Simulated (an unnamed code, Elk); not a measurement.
**How settings move the results for YTe**

```
Y Te
1.0
     0.00000    3.04750    3.04750
     3.04750    0.00000    3.04750
     3.04750    3.04750    0.00000
Y Te
1 1
Direct
  0.00000 0.00000 0.00000
  0.50000 0.50000 0.50000
```

Atoms are numbered in the order listed.

The cell is COD entry 9008769, as deposited and not checked against the literature; nothing was relaxed.

Spin polarisation is left out, and whether a magnetic state lies lower isn't shown here.

Spin–orbit coupling is left out, though it moves levels of the heavy atoms by tenths of an eV or more.

Sphere radii of the base run: Y 2.60, Te 2.60 bohr.

Method: DFT, PBE, all-electron APW+lo, Dirac cores, scalar-relativistic bands in Elk 11.2.3 with local patches.

Numerical set-up: a Γ-centred 8×8×8 k mesh, Fermi–Dirac smearing of 0.0544 eV, R·Kmax = 8 on the mean sphere radius, lmax = 10, no spin polarisation; the unnamed code's LAPW agrees with Elk's plain run of this crystal in finding no gap (where the two part, Elk's levels and gaps are left out). One setting is then changed at a time.

```json
{"lmaxo": "7 (base)", "free energy less the base's (meV/atom)": "0.0", "Y1 1s below the Fermi level (eV)": "16856.26", "charge in the sphere of Y1 (e)": "36.832", "loops": "17", "basis size at Γ": "197"}
{"lmaxo": "3", "free energy less the base's (meV/atom)": "?", "Y1 1s below the Fermi level (eV)": "16856.26", "charge in the sphere of Y1 (e)": "36.830", "loops": "17", "basis size at Γ": "197"}
{"lmaxo": "4", "free energy less the base's (meV/atom)": "5.1", "Y1 1s below the Fermi level (eV)": "16856.26", "charge in the sphere of Y1 (e)": "36.830", "loops": "17", "basis size at Γ": "197"}
{"lmaxo": "5", "free energy less the base's (meV/atom)": "0.9", "Y1 1s below the Fermi level (eV)": "16856.26", "charge in the sphere of Y1 (e)": "36.831", "loops": "17", "basis size at Γ": "197"}
{"lmaxo": "9", "free energy less the base's (meV/atom)": "?", "Y1 1s below the Fermi level (eV)": "16856.26", "charge in the sphere of Y1 (e)": "36.832", "loops": "17", "basis size at Γ": "197"}
```

(1) Give the missing entry: row "9", column "free energy less the base's (meV/atom)".

(2) Fill in "free energy less the base's (meV/atom)" for the row "3".

Results:

(1) -0.5.

(2) 26.0.

Wall time with 2 atoms in the input: unnamed code, 41 s, on one thread. Some hosts were shared, so the times are rough. The unnamed code was a development build.
